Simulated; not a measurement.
## LuTe: all-electron results

```
CELL_PARAMETERS angstrom
0.00000 2.98050 2.98050
2.98050 0.00000 2.98050
2.98050 2.98050 0.00000
ATOMIC_POSITIONS crystal
Lu 0.00000 0.00000 0.00000
Te 0.50000 0.50000 0.50000
```

Atoms are numbered in the order listed.

The cell is COD entry 1538178, as deposited and not checked against the literature; nothing was relaxed.

No spin–orbit coupling, which matters for the heavy atoms here.

Methods: DFT, PBEsol, all-electron LAPW, scalar-relativistic; DFT, PBEsol, PAW with the program's default frozen-core files, scalar-relativistic.

For LAPW: a Γ-centred 12×12×12 k mesh, Fermi–Dirac smearing of 0.03 eV, basis error target 1 meV/atom, no spin polarisation. PAW takes a cutoff of 420 eV at this cell (files made with PBE, cores remade for this functional). The runs share mesh, smearing and spin set-up. Values come from LAPW unless marked.

```
Bader charges (from the PAW run)                                                                                       : Lu1 +1.45, Te2 -1.45 e
Density of states at the Fermi level (0.2 eV bin)                                                                      : 1.13 states/eV per cell
Löwdin charges (with 0.08 e of the cell spilling out of the atomic basis, so their sizes and signs hang on that basis) : Lu1 0.02, Te2 0.06 e
Volume per atom                                                                                                        : 26.48 Å³
```

Q: Predict this quantity. Pressure at this cell.

A: -0.39 GPa.

Q: Give the computed value. Band gap.

A: none: with an odd electron count and no spin polarisation the bands can't all be full, a metal in this set-up (spin order or a larger cell could open a gap).

Time and hardware: of two timed runs behind this (inputs of 2 atoms), the shorter needed 19 s of wall time and the longer 36 s, on one thread of Arm Neoverse V2. Launch command: `dft run input.yaml --threads 1 --pin off --max-ram 3072MiB --backend cpu --events-out ev --progress --plain --runs-dir out`. The hosts were shared, and the program was a development build.
